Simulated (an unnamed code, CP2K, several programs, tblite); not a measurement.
Energy against volume for AlO₂H (started from an entry of an open crystallographic database) with hydrogen sites as listed, at fixed shape and fractional coordinates, computed by several methods (PBE and r2SCAN, where shown, with plane waves in the unnamed code); the cell shown is that of r2SCAN. With free coordinates or axes held, a curve is too stiff, and on another method's shape its minimum isn't the method's own volume. It is orthorhombic, Pmn2_1 (No. 31); conventional cell a = 2.832 Å, b = 4.226 Å, c = 4.714 Å, 7.05 Å³ an atom. Al has 6 O at 1.86–2.04 Å; H has 2 O at 1.02–1.54 Å; O has 1 H at 1.54 Å and 3 Al at 1.86 Å; O has 1 H at 1.02 Å and 3 Al at 1.96–2.04 Å. The values are computed, spin-unpolarised, and not measurements. Energies count from each curve's lowest point; fits are third-order Birch-Murnaghan.

Space group Pmn2_1 (No. 31). a = 2.832 Å, b = 4.226 Å, c = 4.714 Å, α = 90.00°, β = 90.00°, γ = 90.00°
```csv
atom,site,symmetry,x,y,z
Al,2a,m..,0.0000,0.7236,0.9992
H,2a,m..,0.0000,0.8067,0.4816
O,2a,m..,0.0000,0.5008,0.6579
O,2a,m..,0.0000,0.0009,0.3537
```

light PBE (260 eV, its own mesh), on the shape of the cell shown:
```csv
V (Å³/atom),E (meV/atom)
6.489,78.31
6.771,44.30
7.053,0.00
7.335,10.27
7.617,19.78
7.899,58.35
```
The points scatter about a smooth fit, as a low cutoff and a light mesh can make them, so no fit is quoted.

GFN1-xTB (tblite), on the shape of the cell shown, as a cluster of 96 atoms at the zone centre:
```csv
V (Å³/atom),E (meV/atom)
6.207,364.71
6.630,199.33
7.053,92.57
7.476,29.69
7.899,0.00
```
This method gives a far smaller gap than DFT, or none.
The lowest point is an end point, so the minimum isn't bracketed.

PBE/DZVP (CP2K), on the shape of the cell shown:

| V (Å³/atom) | E (meV/atom) |
| --- | --- |
| 6.207 | 130.37 |
| 6.630 | 40.53 |
| 7.053 | 1.17 |
| 7.476 | 0.00 |
| 7.899 | 26.86 |

V₀ = 7.28 Å³ an atom and B₀ = 210 GPa.

**Question.** r2SCAN, on the shape of its own relaxed cell, gives
```csv
V (Å³/atom),E (meV/atom)
6.630,20.77
6.841,4.95
7.053,0.00
7.264,4.43
7.476,16.97
```
What equilibrium volume and bulk modulus follow?

**Answer.** V₀ = 7.05 Å³ an atom and B₀ = 236 GPa.

PBE/SZV (CP2K), on the shape of the cell shown:
```tsv
V (Å³/atom)	E (meV/atom)
6.207	325.16
6.630	168.70
7.053	71.21
7.476	18.79
7.899	0.00
```
The lowest point is an end point, so the minimum isn't bracketed.

Wall times, where recorded: PBE single point in the unnamed code (6 runs, 8 atoms), 0.48 to 0.73 s each on 2 threads; r2SCAN single point in the unnamed code (5 runs, 8 atoms), 7.9 to 8.3 s each on 2 threads. They ran on Arm Neoverse V2. The hosts were shared with other jobs. The unnamed code was a development build.
